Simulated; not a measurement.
# AlP (P6_3mc): a series of runs

The runs below take AlP through single point, equation of state, with PBEsol.

Program: an electronic-structure code. These are calculated values, not measurements. Logs are shortened: lines on timing, memory, paths and dates and some standing lists are left out, and cuts for length are marked.

### 1 The structure

It takes space group P6_3mc (No. 186, hexagonal). Conventional cell: a = 3.863 Å, b = 3.863 Å, c = 6.341 Å, α = 90.00°, β = 90.00°, γ = 120.00°. Around P (site symmetry 3m) lie 4 Al at 2.37 to 2.38 Å. Al (site symmetry 3m) is surrounded by 4 P at 2.37 to 2.38 Å.

Measurements of this composition are mostly on another form, of space group No. 216.

### 2 Single point, PBEsol, 19.26 Å³/atom (volume scaled by 0.94)

Contents of input.yaml:

```yaml
crystal:
  lattice:
    - [3.7846140713, 0.0, 0.0]
    - [-1.8923070357, 3.2775719293, 0.0]
    - [0.0, 0.0, 6.2119896189]
  atoms:
    - { symbol: P, position: [0.6666666667, 0.3333333333, 0.874931] }
    - { symbol: P, position: [0.3333333333, 0.6666666667, 0.374931] }
    - { symbol: Al, position: [0.6666666667, 0.3333333333, 0.500069] }
    - { symbol: Al, position: [0.3333333333, 0.6666666667, 6.9e-05] }
hamiltonian:
  xc: pbesol
  pseudopotentials: { kind: paw }
kpoints:
  mp_grid: { grid: [8, 8, 4] }
scf:
  occupations: { method: fermi_dirac, width: 0.05 }
output:
  forces: true
  stress: true
  eigenvalues: true
  write_density: true
  write_potential: true
  elf: true
  volumetric_format: npy
```

Potentials or basis: built-in PAW.

The run is started by

```bash
> dft run input.yaml --threads 2 --pin off --max-ram 5632MiB --backend cpu --events-out ev --progress --plain --runs-dir out
```

What it wrote:

```text
Warning: RAYON_NUM_THREADS=2 ignored (pool sized by the plan → 2); use --threads N
Engine: dft, x86_64-unknown-linux-gnu
Pseudopotentials: kind: paw
Pseudopotential: P, paw, valence charge 5, recommended cutoff 420 eV (normal), P.paw
Pseudopotential: Al, paw, valence charge 3, recommended cutoff 420 eV (normal), Al.paw
Functional definition: PBEsol
  exchange = pbesol_x
  correlation = pbesol_c
Crystal: 4 atoms, lattice volume = 77.056 Å³
Basis set: ecut = 420 eV, 1521 PW (Γ), exchange–correlation on 54×54×90 points (8 copies of the dense FFT grid, shifted against one another)
Bands: 12, of which v1, the nominal top of the filled ones, is band 8 counted from 1 (7 counted from 0)
Symmetry: 12 space group operations
Space group: P63mc (ITA 186), of the structure as read, at distance tolerance 4.3e-5 Å
k-points: 30 of 256 (time reversal used)
Non-local potential: P, projectors of the file, l = 0: 2, l = 1: 2, l = 2: 2
Non-local potential: Al, projectors of the file, l = 0: 2, l = 1: 2, l = 2: 1
PAW form: soft (Blöchl's): semilocal exchange-correlation on the pseudo side does not see the compensation charge
PAW frozen core: P, regenerated for the run's functional, and the local potential with it (the file was generated under x = pbe(κ = 0.804, μ = 0.2195149727645171), c = pbe(β = 0.06672455060314922))
PAW frozen core: Al, regenerated for the run's functional, and the local potential with it (the file was generated under x = pbe(κ = 0.804, μ = 0.2195149727645171), c = pbe(β = 0.06672455060314922))
PAW one-centre angular grid: P, 110 points (default); XC on 64 Gauss nodes
PAW one-centre angular grid: Al, 110 points (default); XC on 64 Gauss nodes
Initial density: superposition of atomic densities (neutral atoms: chi_scale 0, normalization atom), corrected by the library's trained network
Initial wavefunctions: pseudopotential atomic-orbital guess
Functional: x = pbesol(κ = 0.804, μ = 0.12345679012345678), c = pbesol(β = 0.046)
SCF iter   1: F=—  HF=-2531.378184 eV  |F-HF|=—  |Δ(HF+E_count)|=         —  Δρ=3.35e-3  dr2=1.48e-2  ethr=1.77e-3  ⟨swp⟩=7.2  Hψ=2855  notcnv=0
preconditioner: auto → none  [insulator: Δε(μ)=1.710 eV  Ē_g=8.599 eV  σ=0.050 eV  W_gap=1.00  n_scr=10 (ndim 8)  ℏωp=16.9 eV  f_vac=0.000  D(μ)=0.00/eV (n_scr^D=0)  ε∞_Penn≈4.9]
SCF iter   2: F=—  HF=-2531.373772 eV  |F-HF|=—  |Δ(HF+E_count)|=   4.41e-3  Δρ=9.62e-4  dr2=6.62e-4  ethr=9.27e-5  ⟨swp⟩=2.5  Hψ=843  notcnv=0
SCF iter   3: F=—  HF=-2531.373829 eV  |F-HF|=—  |Δ(HF+E_count)|=   5.71e-5  Δρ=3.77e-4  dr2=8.61e-5  ethr=4.13e-6  ⟨swp⟩=2.0  Hψ=497  notcnv=0
SCF iter   4: F=—  HF=-2531.373828 eV  |F-HF|=—  |Δ(HF+E_count)|=   1.00e-6  Δρ=5.02e-5  dr2=1.20e-6  ethr=5.38e-7  ⟨swp⟩=2.3  Hψ=577  notcnv=0
iter 5 did not close the SCF: its close was put off for the readings that it lacked (scf_convergence_deferred on its scf_iter line)
SCF iter   5: F=-2531.373829 eV  HF=-2531.373829 eV  |F-HF|=2.11e-8  |Δ(HF+E_count)|=   6.45e-7  Δρ=5.47e-6  dr2=3.44e-8  ethr=7.47e-9  ⟨swp⟩=2.6  Hψ=597  notcnv=0
SCF iter   6: F=-2531.373829 eV  HF=-2531.373829 eV  |F-HF|=5.79e-10  |Δ(HF+E_count)|=   9.19e-9  Δρ=1.03e-6  dr2=1.07e-9  ethr=2.15e-10  ⟨swp⟩=8.7  Hψ=2998  notcnv=0
SCF 1 converged in 6 iterations: F = -2531.373829 eV  dr2 = 1.07e-9
SCF converged after 6 iterations
Free energy (F): -2531.373829 eV
Harris-Foulkes:  -2531.373829 eV  (|F-HF|=5.79e-10)
Internal energy: -2531.373829 eV  (E = F + TS)
E sigma→0 (E₀):  -2531.373829 eV
Fermi energy:    6.519058 eV
--- Per-component energies (eV) ---
  E_band       = 14.937419
  E_kinetic    = 191.058994
  E_local      = -157.323544  (includes V_loc(G=0)·N_el)
  E_nonlocal   = 90.932489
  E_hartree    = 47.795306
  E_xc         = -202.693830
  E_vxc        = -182.065816  (∫ρ·V_xc dr)
  E_paw        = -2018.599056  (= ΣΔE_a)
  E_vpaw       = -23.255289  (= ΣTr[D̂ρ^β])
  E_aug_tail   = 0.000001  (compensation charges beyond the density's cutoff)
  E_ewald      = -482.674660
  E_core_change = 0.130470  (= ΣΔE_core)
  E_smearing   = -0.000000  (= −TS)
  E_closure    = 0.000000  (closes the sum)
  Σ components = -2531.373829   (vs F -2531.373829, Δ=0.00e0)
--- Forces (eV/Å), atoms counted from 1 ---
  atom   1  P      0.00000000     0.00000000    -0.01082867
  atom   2  P     -0.00000000    -0.00000000    -0.01082867
  atom   3  Al     0.00000000     0.00000000     0.01081391
  atom   4  Al    -0.00000000    -0.00000000     0.01081391
  max |Σ_I F_I| component: 2.95e-5 eV/Å
--- Stress (GPa, compression-positive) ---
        5.920784       0.000000      -0.000000
        0.000000       5.920784       0.000000
        0.000000       0.000000       5.955967
  P = ⅓ Tr σ = 5.9325 GPa (59.325 kbar)
--- Band table (eV; the first three rows and the last of 30) ---
  k-point 0: bands = ["-6.3273", "-4.4885", "-0.3133", "4.6566", "4.6566", "5.5206", "5.6438", "5.6438", "8.1620", "9.3076", "9.8744", "9.8744"]
  k-point 1: bands = ["-6.1425", "-4.9049", "0.4596", "4.2522", "4.7785", "4.7785", "5.4714", "5.4714", "8.3838", "9.8159", "9.9699", "9.9699"]
  k-point 2: bands = ["-5.6195", "-5.6195", "2.2051", "2.2051", "5.1002", "5.1002", "5.1002", "5.1002", "9.0099", "9.0099", "10.3759", "10.3759"]
  k-point 29: bands = ["-3.9516", "-3.9516", "0.1133", "0.1133", "2.1061", "2.1061", "4.2992", "4.2992", "8.6574", "8.6574", "10.3692", "10.3692"]
```

It took 11 s on 2 threads of Intel Xeon at 2.50GHz (Skylake/Cascade Lake), shared host; peak memory 0.38 GiB.

What came out:

```
Free energy            : -2531.3738 eV
Pressure               : 5.9 GPa
Largest force          : 0.011 eV/Å
Band gap on the k mesh : 1.76 eV, indirect (least direct gap 2.52 eV)
```

Caveat: the PAW data sets come from PBE, with cores solved anew for the run's functional, which leaves a small shift of forces and pressure.

### 3 Single point, PBEsol, 19.67 Å³/atom (volume scaled by 0.96)

Changes to input.yaml since step 2:

```diff
@@ -2,5 +2,5 @@
   lattice:
-    - [3.7846140713, 0.0, 0.0]
-    - [-1.8923070357, 3.2775719293, 0.0]
-    - [0.0, 0.0, 6.2119896189]
+    - [3.8112671612, 0.0, 0.0]
+    - [-1.9056335806, 3.3006541822, 0.0]
+    - [0.0, 0.0, 6.2557374661]
   atoms:
@@ -21,5 +21 @@
   eigenvalues: true
-  write_density: true
-  write_potential: true
-  elf: true
-  volumetric_format: npy
```

Potentials or basis: built-in PAW.

The run is started by

```bash
> dft run input.yaml --threads 2 --pin off --max-ram 5632MiB --backend cpu --events-out ev --progress --plain --runs-dir out
```

Run time: 8.8 s. Hardware: 2 threads of Intel Xeon at 2.50GHz (Skylake/Cascade Lake), shared host; peak memory 0.38 GiB.

Results (log left out):

```yaml
Free_energy: -2531.4229 eV
Pressure: 3.7 GPa
Largest_force: 0.007 eV/Å
Band_gap_on_the_k_mesh: 1.78 eV, indirect (least direct gap 2.45 eV)
```

Caveat: the PAW data sets come from PBE, with cores solved anew for the run's functional, which leaves a small shift of forces and pressure.

### 4 Single point, PBEsol, 20.08 Å³/atom (volume scaled by 0.98)

Changes to input.yaml since step 3:

```diff
@@ -2,5 +2,5 @@
   lattice:
-    - [3.8112671612, 0.0, 0.0]
-    - [-1.9056335806, 3.3006541822, 0.0]
-    - [0.0, 0.0, 6.2557374661]
+    - [3.8375525929, 0.0, 0.0]
+    - [-1.9187762965, 3.3234180339, 0.0]
+    - [0.0, 0.0, 6.2988818465]
   atoms:
```

The run is started by

```bash
> dft run input.yaml --threads 2 --pin off --max-ram 5632MiB --backend cpu --events-out ev --progress --plain --runs-dir out
```

It took 7.2 s on 2 threads of Intel Xeon at 2.50GHz (Skylake/Cascade Lake), shared host; peak memory 0.37 GiB.

The run converged. Its results:

- Free energy: -2531.4503 eV
- Pressure: 1.7 GPa
- Largest force: 0.003 eV/Å
- Band gap on the k mesh: 1.81 eV, indirect (least direct gap 2.39 eV)

Caveat: the PAW data sets come from PBE, with cores solved anew for the run's functional, which leaves a small shift of forces and pressure.

### 5 Single point, PBEsol, 20.49 Å³/atom

Changes to input.yaml since step 4:

```diff
@@ -2,5 +2,5 @@
   lattice:
-    - [3.8375525929, 0.0, 0.0]
-    - [-1.9187762965, 3.3234180339, 0.0]
-    - [0.0, 0.0, 6.2988818465]
+    - [3.8634827889, 0.0, 0.0]
+    - [-1.9317413945, 3.3458742423, 0.0]
+    - [0.0, 0.0, 6.34144315]
   atoms:
```

The run is started by

```bash
> dft run input.yaml --threads 2 --pin off --max-ram 5632MiB --backend cpu --events-out ev --progress --plain --runs-dir out
```

It took 8.4 s on 2 threads of Intel Xeon at 2.50GHz (Skylake/Cascade Lake), shared host; peak memory 0.37 GiB.

It converged, with:

| Item | Value |
| --- | --- |
| Free energy | -2531.4581 eV |
| Pressure | -0.1 GPa |
| Band gap on the k mesh | 1.83 eV, indirect (least direct gap 2.32 eV) |

Caveat: the PAW data sets come from PBE, with cores solved anew for the run's functional, which leaves a small shift of forces and pressure.

### 6 Single point, PBEsol, 20.90 Å³/atom (volume scaled by 1.02)

Changes to input.yaml since step 5:

```diff
@@ -2,5 +2,5 @@
   lattice:
-    - [3.8634827889, 0.0, 0.0]
-    - [-1.9317413945, 3.3458742423, 0.0]
-    - [0.0, 0.0, 6.34144315]
+    - [3.8890695133, 0.0, 0.0]
+    - [-1.9445347567, 3.3680329956, 0.0]
+    - [0.0, 0.0, 6.3834406862]
   atoms:
@@ -21 +21,5 @@
   eigenvalues: true
+  write_density: true
+  write_potential: true
+  elf: true
+  volumetric_format: npy
```

Potentials or basis: built-in PAW.

The run is started by

```bash
> dft run input.yaml --threads 2 --pin off --max-ram 5632MiB --backend cpu --events-out ev --progress --plain --runs-dir out
```

Run time: 9.1 s. Hardware: 2 threads of Intel Xeon at 2.50GHz (Skylake/Cascade Lake), shared host; peak memory 0.38 GiB.

It converged, with:

| Property | Result |
| --- | --- |
| Free energy | -2531.4482 eV |
| Pressure | -1.8 GPa |
| Largest force | 0.004 eV/Å |
| Band gap on the k mesh | 1.84 eV, indirect (least direct gap 2.26 eV) |

Caveat: the PAW data sets come from PBE, with cores solved anew for the run's functional, which leaves a small shift of forces and pressure.

### 7 Single point, PBEsol, 21.31 Å³/atom (volume scaled by 1.04)

Changes to input.yaml since step 6:

```diff
@@ -2,5 +2,5 @@
   lattice:
-    - [3.8890695133, 0.0, 0.0]
-    - [-1.9445347567, 3.3680329956, 0.0]
-    - [0.0, 0.0, 6.3834406862]
+    - [3.9143239191, 0.0, 0.0]
+    - [-1.9571619596, 3.3899039526, 0.0]
+    - [0.0, 0.0, 6.4248927612]
   atoms:
@@ -21,5 +21 @@
   eigenvalues: true
-  write_density: true
-  write_potential: true
-  elf: true
-  volumetric_format: npy
```

The run is started by

```bash
> dft run input.yaml --threads 2 --pin off --max-ram 5632MiB --backend cpu --events-out ev --progress --plain --runs-dir out
```

Wall time 6.1 s (2 threads of Intel Xeon at 2.50GHz (Skylake/Cascade Lake), shared host); peak memory 0.37 GiB.

It converged, with:

```yaml
Free_energy: -2531.4223 eV
Pressure: -3.3 GPa
Largest_force: 0.007 eV/Å
Band_gap_on_the_k_mesh: 1.86 eV, indirect (least direct gap 2.20 eV)
```

Caveat: the PAW data sets come from PBE, with cores solved anew for the run's functional, which leaves a small shift of forces and pressure.

### 8 Single point, PBEsol, 21.72 Å³/atom (volume scaled by 1.06)

Changes to input.yaml since step 7:

```diff
@@ -2,5 +2,5 @@
   lattice:
-    - [3.9143239191, 0.0, 0.0]
-    - [-1.9571619596, 3.3899039526, 0.0]
-    - [0.0, 0.0, 6.4248927612]
+    - [3.9392565908, 0.0, 0.0]
+    - [-1.9696282954, 3.4114962797, 0.0]
+    - [0.0, 0.0, 6.4658167484]
   atoms:
```

The run is started by

```bash
> dft run input.yaml --threads 2 --pin off --max-ram 5632MiB --backend cpu --events-out ev --progress --plain --runs-dir out
```

It took 6.8 s on 2 threads of Intel Xeon at 2.50GHz (Skylake/Cascade Lake), shared host; peak memory 0.38 GiB.

Results (log left out):

```
Free energy            : -2531.3821 eV
Pressure               : -4.6 GPa
Largest force          : 0.010 eV/Å
Band gap on the k mesh : 1.87 eV, indirect (least direct gap 2.14 eV)
```

Caveat: the PAW data sets come from PBE, with cores solved anew for the run's functional, which leaves a small shift of forces and pressure.

### 9 Equation of state, PBEsol

Potentials or basis: built-in PAW.

No new run: the results of the series are fitted here.

Results:

```
Equilibrium volume                        : 20.46 Å³/atom
Bulk modulus at fixed shape and positions : 87 GPa
Pressure derivative of the bulk modulus   : 4.1
```

Energy against volume, from the lowest point:
| volume (Å³/atom) | energy (meV/atom) |
| --- | --- |
| 19.264 | 21.06 |
| 19.674 | 8.79 |
| 20.084 | 1.94 |
| 20.494 | 0.00 |
| 20.903 | 2.48 |
| 21.313 | 8.94 |
| 21.723 | 19.01 |

Caveat: the cell was scaled at fixed shape and fractional positions, which overstates the stiffness of a crystal with free parameters, most of all of layers and chains.
